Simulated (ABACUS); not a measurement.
# GaAs (F-43m) in ABACUS: a series of runs

Runs on GaAs. Level: PBE. Tasks: equation of state.

Program: ABACUS 3.10.1. These are calculated values, not measurements. Logs are shortened: lines on timing, memory, paths and dates and some standing lists are left out, and cuts for length are marked.

**1. Starting point**

The structure is cubic, space group F-43m (No. 216). The conventional cell has a = 5.654 Å, b = 5.654 Å, c = 5.654 Å, α = 90.00°, β = 90.00°, γ = 90.00°. As (site symmetry -43m) is surrounded by 4 Ga at 2.45 Å. Ga (site symmetry -43m) is surrounded by 4 As at 2.45 Å.

**2. Equation of state, PBE, 21.23 Å³/atom (volume scaled by 0.94)**

INPUT reads:

```
INPUT_PARAMETERS
suffix              GaAs
calculation         scf
basis_type          lcao
pseudo_dir          ./
orbital_dir         ./
symmetry            1
dft_functional      pbe
ecutwfc             114
pseudo_rcut         10
nspin               1
nbands              27
ks_solver           genelpa
smearing_method     fd
smearing_sigma      0.00367493
scf_thr             1e-07
scf_nmax            100
mixing_type         broyden
mixing_beta         0.7
cal_force           1
cal_stress          1
out_mul             1
```

STRU reads:

```
ATOMIC_SPECIES
As 74.9216 As.upf
Ga 69.7230 Ga.upf

NUMERICAL_ORBITAL
As_confined-atom_7au_3s3p2d.orb
Ga_confined-atom_8au_3s3p2d.orb

LATTICE_CONSTANT
1.8897261246

LATTICE_VECTORS
0.0000000000 2.7691429914 2.7691429914
2.7691429914 0.0000000000 2.7691429914
2.7691429914 2.7691429914 0.0000000000

ATOMIC_POSITIONS
Direct

As
0.0
1
0.7500000000 0.7500000000 0.7500000000 1 1 1

Ga
0.0
1
0.0000000000 0.0000000000 0.0000000000 1 1 1
```

KPT reads:

```
K_POINTS
0
Gamma
7 7 7 0 0 0
```

Potentials or basis: PseudoDojo NC SR 0.5 PBE stringent, DZP LCAO (the cutoffs set its grid).

Command:

```bash
OMP_NUM_THREADS=1 mpirun -np 4 abacus > log
```

running log:

```text
ABACUS v3.10.1

               Atomic-orbital Based Ab-initio Computation at UStc

 ------------------------------------------------------------------------------------

 READING GENERAL INFORMATION
                           global_out_dir = OUT.GaAs/
                           global_in_card = INPUT
                               pseudo_dir = ./
                              orbital_dir = ./
                                    DSIZE = 4
                                    GSIZE = 1

 READING UNITCELL INFORMATION
                                    ntype = 2
                  lattice constant (Bohr) = 1.88973
              lattice constant (Angstrom) = 1

 READING ATOM TYPE 1
                               atom label = As
                      L=0, number of zeta = 3
                      L=1, number of zeta = 3
                      L=2, number of zeta = 2
             number of atom for this type = 1

 READING ATOM TYPE 2
                               atom label = Ga
                      L=0, number of zeta = 3
                      L=1, number of zeta = 3
                      L=2, number of zeta = 2
             number of atom for this type = 1

                        TOTAL ATOM NUMBER = 2
DIRECT COORDINATES
    atom                   x                   y                   z     mag                  vx                  vy                  vz
taud_As1            0.7500000000        0.7500000000        0.7500000000  0.0000        0.0000000000        0.0000000000        0.0000000000
taud_Ga1            0.0000000000        0.0000000000        0.0000000000  0.0000        0.0000000000        0.0000000000        0.0000000000

                          Volume (Bohr^3) = 286.591
                             Volume (A^3) = 42.4684

 Lattice vectors: (Cartesian coordinate: in unit of a_0)
                   +0            +2.76914            +2.76914
             +2.76914                  +0            +2.76914
             +2.76914            +2.76914                  +0
 Reciprocal vectors: (Cartesian coordinate: in unit of 2 pi/a_0)
            -0.180561           +0.180561           +0.180561
            +0.180561           -0.180561           +0.180561
            +0.180561           +0.180561           -0.180561
 The esolver type has been set to : ksdft_lcao

                PAO radial cut off (Bohr) = 10

 Read in pseudopotential file is As.upf
                     pseudopotential type = NC
          exchange-correlation functional = PBE
                 nonlocal core correction = 1
                        valence electrons = 23
                                     lmax = 2
                           number of zeta = 5
                     number of projectors = 6
                           L of projector = 0
[... 5 lines left out ...]
                PAO radial cut off (Bohr) = 10

 Read in pseudopotential file is Ga.upf
                     pseudopotential type = NC
[... 186 lines left out ...]
                     search radius (Bohr) = 19.2
              searching radius is (Bohr)) = 19.2
         searching radius unit is (Bohr)) = 1.89
                         PeriodicBoundary = 1
                        Radius(unit:lat0) = 10.2
                                   glayer = [ 5, 5, 5 ]
                             glayer_minus = [ 4, 4, 4 ]

Find the coordinate range of the input atom(unit:lat0).
                                  min_tau = [ -22.2, -22.2, -22.2 ]
                                  max_tau = [ 26.3, 26.3, 26.3 ]
                                BoxNumber = [ 9, 9, 9 ]

 SETUP EXTENDED REAL SPACE GRID FOR GRID INTEGRATION
                          real space grid = [ 54, 54, 54 ]
                 big cell numbers in grid = [ 27, 27, 27 ]
             meshcell numbers in big cell = [ 2, 2, 2 ]
                        extended fft grid = [ 36, 36, 36 ]
                dimension of extened grid = [ 100, 100, 100 ]
                            UnitCellTotal = 125
              Atom number in sub-FFT-grid = 2
    Local orbitals number in sub-FFT-grid = 44
                                ParaV.nnr = 32670
                                 init_chg = atomic

 LCAO ALGORITHM --------------- ION=   1  ELEC=   1--------------------------------

 Density error is 0.0243749131064
----------------------------------------------------------
     Energy           Rydberg                 eV
----------------------------------------------------------
 E_KohnSham     -1107.1840036569     -15064.0111841866
 E_Harris       -1107.2287228836     -15064.6196204796
 E_Fermi        0.8081670389         10.9956766645
----------------------------------------------------------
[... 80 lines left out ...]
 Density error is 3.53992945369e-08
----------------------------------------------------------
     Energy           Rydberg                 eV
----------------------------------------------------------
 E_KohnSham     -1107.1922258522     -15064.1230528924
 E_KS(sigma->0) -1107.1922258404     -15064.1230527319
 E_Harris       -1107.1922291238     -15064.1230974048
 E_band         -151.9228734597      -2067.0167355856
 E_one_elec     -972.3599751160      -13229.6361687154
 E_Hartree      471.2182963643       6411.2538324070
 E_xc           -107.0954217158      -1457.1079650473
 E_Ewald        -498.9551253611      -6788.6327512158
 E_entropy(-TS) -0.0000000236        -0.0000003209
 E_descf        0.0000000000         0.0000000000
 E_exx          0.0000000000         0.0000000000
 E_Fermi        0.8340980105         11.3484856332
----------------------------------------------------------

 charge density convergence is achieved
 final etot is -15064.123053 eV
 EFERMI = 11.348485633 eV

 STATE ENERGY(eV) AND OCCUPATIONS    NSPIN == 1
 1/20 kpoint (Cartesian) = 0.0000 0.0000 0.0000 (1493 pws)
       1       -174.112     0.00583090
       2       -133.122     0.00583090
       3       -117.493     0.00583090
       4       -117.493     0.00583090
       5       -117.493     0.00583090
       6       -83.8275     0.00583090
[... 164 lines left out ...]
      26        16.7492    1.72000e-48
      27        19.4923    2.56715e-72

[... levels at 14 further k points ...]

 correction force for each atom along direction 1 is 0.00252314
 correction force for each atom along direction 2 is 0.00322322
 correction force for each atom along direction 3 is 0.00282876
------------------------------------------------------------------------------------------
 TOTAL-FORCE (eV/Angstrom)
------------------------------------------------------------------------------------------
                       As1         0.0000000000         0.0000000000         0.0000000000
                       Ga1         0.0000000000         0.0000000000         0.0000000000
------------------------------------------------------------------------------------------

----------------------------------------------------------------
 TOTAL-STRESS (KBAR)
----------------------------------------------------------------
       101.0181655020         0.0000000000        -0.0000000000
         0.0000000000       101.0181655020        -0.0000000000
        -0.0000000000         0.0000000000       101.0181655020
----------------------------------------------------------------
 TOTAL-PRESSURE: 101.018166 KBAR

 --------------------------------------------
 !FINAL_ETOT_IS -15064.1230528923515521 eV
 --------------------------------------------
```

stdout:

```text
ABACUS v3.10.1

               Atomic-orbital Based Ab-initio Computation at UStc

%%%%%%%%%%%%%%%%%%%%%%%%%%%%%%%%%%%%%%%%%%%%%%%%%%%%%%%%%%%%%%%%%%%%%%%%%%%%%%%%%%%%%%%%%%%%%%%%%%%%%%%%%
 Warning: the number of valence electrons in pseudopotential > 5 for As: [Ar] 3d10 4s2 4p3
[... 36 lines left out ...]
 TOTAL-STRESS (KBAR)
----------------------------------------------------------------
       101.0181655020         0.0000000000        -0.0000000000
         0.0000000000       101.0181655020        -0.0000000000
        -0.0000000000         0.0000000000       101.0181655020
----------------------------------------------------------------
 TOTAL-PRESSURE: 101.018166 KBAR
```

mulliken.txt:

```text
 0
CALCULATE THE MULLIkEN ANALYSIS FOR EACH ATOM
 Total charge:	44
Decomposed Mulliken populations
0                             Zeta of As              Spin 1
[... 61 lines left out ...]
dx^2-y^2                               0              1.9984
dxy                                    0              1.9950
SUM OVER M                                            9.9808
dz^2                                   1              0.0711
dxz                                    1              0.0755
dyz                                    1              0.0731
dx^2-y^2                               1              0.0444
dxy                                    1              0.0945
SUM OVER M                                            0.3586
SUM OVER M+Zeta                                      10.3394

SUM OVER M+Zeta+L                                    21.3656

Total Charge on atom:                 Ga             21.3656
```

Run time: 23 s. Hardware: 4 MPI ranks of Intel Xeon Platinum 8259CL at 2.50GHz (Skylake/Cascade Lake), shared host; peak memory 0.52 GiB.

What came out:

| Property | Result |
| --- | --- |
| Free energy | -15064.1231 eV |
| Pressure | 10.1 GPa |
| Band gap on the k mesh | 1.06 eV, direct |
| Mulliken charges | As +0.37; Ga -0.37 e |

Caveat: the atomic orbitals were generated for these runs and aren't a published set; Mulliken charges move with the basis; an odd mesh through Γ misses points on the zone boundary, where band edges often lie; the basis of atomic orbitals isn't converged, which shifts pressures, moduli and gaps.

**3. Equation of state, PBE, 22.14 Å³/atom (volume scaled by 0.98)**

INPUT is that of step 2.

STRU: that of step 2 with these lines changed.

```diff
@@ -12,5 +12,5 @@
 LATTICE_VECTORS
-0.0000000000 2.7691429914 2.7691429914
-2.7691429914 0.0000000000 2.7691429914
-2.7691429914 2.7691429914 0.0000000000
+0.0000000000 2.8078772807 2.8078772807
+2.8078772807 0.0000000000 2.8078772807
+2.8078772807 2.8078772807 0.0000000000
```

KPT is that of step 2.

Potentials or basis: PseudoDojo NC SR 0.5 PBE stringent, DZP LCAO (the cutoffs set its grid).

Command:

```bash
OMP_NUM_THREADS=1 mpirun -np 4 abacus > log
```

Run time: 26 s. Hardware: 4 MPI ranks of Intel Xeon Platinum 8259CL at 2.50GHz (Skylake/Cascade Lake), shared host; peak memory 0.52 GiB.

It converged, with:

| Quantity | Value |
| --- | --- |
| Free energy | -15064.2127 eV |
| Pressure | 6.0 GPa |
| Band gap on the k mesh | 0.73 eV, direct |
| Mulliken charges | As +0.35; Ga -0.35 e |

Caveat: the atomic orbitals were generated for these runs and aren't a published set; Mulliken charges move with the basis; an odd mesh through Γ misses points on the zone boundary, where band edges often lie; the basis of atomic orbitals isn't converged, which shifts pressures, moduli and gaps.

**4. Equation of state, PBE, 23.04 Å³/atom (volume scaled by 1.02)**

INPUT is that of step 3.

STRU: that of step 3 with these lines changed.

```diff
@@ -12,5 +12,5 @@
 LATTICE_VECTORS
-0.0000000000 2.8078772807 2.8078772807
-2.8078772807 0.0000000000 2.8078772807
-2.8078772807 2.8078772807 0.0000000000
+0.0000000000 2.8455714065 2.8455714065
+2.8455714065 0.0000000000 2.8455714065
+2.8455714065 2.8455714065 0.0000000000
```

KPT is that of step 3.

Command:

```bash
OMP_NUM_THREADS=1 mpirun -np 4 abacus > log
```

Run time: 23 s. Hardware: 4 MPI ranks of Intel Xeon Platinum 8259CL at 2.50GHz (Skylake/Cascade Lake), shared host; peak memory 0.56 GiB.

Results (log left out):

- Free energy: -15064.2611 eV
- Pressure: 2.8 GPa
- Band gap on the k mesh: 0.41 eV, direct
- Mulliken charges: As +0.32; Ga -0.32 e

Caveat: the atomic orbitals were generated for these runs and aren't a published set; Mulliken charges move with the basis; the basis of atomic orbitals isn't converged, which shifts pressures, moduli and gaps.

**5. Equation of state, PBE, 23.94 Å³/atom (volume scaled by 1.06)**

INPUT is that of step 4.

STRU: that of step 4 with these lines changed.

```diff
@@ -12,5 +12,5 @@
 LATTICE_VECTORS
-0.0000000000 2.8455714065 2.8455714065
-2.8455714065 0.0000000000 2.8455714065
-2.8455714065 2.8455714065 0.0000000000
+0.0000000000 2.8822925071 2.8822925071
+2.8822925071 0.0000000000 2.8822925071
+2.8822925071 2.8822925071 0.0000000000
```

KPT is that of step 4.

Command:

```bash
OMP_NUM_THREADS=1 mpirun -np 4 abacus > log
```

Run time: 17 s. Hardware: 4 MPI ranks of Intel Xeon Platinum 8259CL at 2.50GHz (Skylake/Cascade Lake), shared host; peak memory 0.52 GiB.

Results (log left out):

- Free energy: -15064.2780 eV
- Pressure: 0.2 GPa
- Band gap on the k mesh: 0.12 eV, direct
- Mulliken charges: As +0.30; Ga -0.30 e

Caveat: the atomic orbitals were generated for these runs and aren't a published set; Mulliken charges move with the basis; the basis of atomic orbitals isn't converged, which shifts pressures, moduli and gaps.

**6. Equation of state, PBE**

Potentials or basis: PseudoDojo NC SR 0.5 PBE stringent, DZP LCAO (the cutoffs set its grid).

No new run: the results of the series are fitted here.

What came out:

| Property | Result |
| --- | --- |
| Equilibrium volume | 24.10 Å³/atom (rough: see the caveat) |
| Bulk modulus | 53 GPa (rough) |

Energy against volume, from the lowest point:
```tsv
volume (Å³/atom)	energy (meV/atom)
21.234	77.46
22.138	32.61
23.041	8.44
23.945	0.00
```

Caveat: the atomic orbitals were generated for these runs and aren't a published set; the minimum lies near or beyond the end of the volumes run; the basis of atomic orbitals isn't converged, which shifts pressures, moduli and gaps.
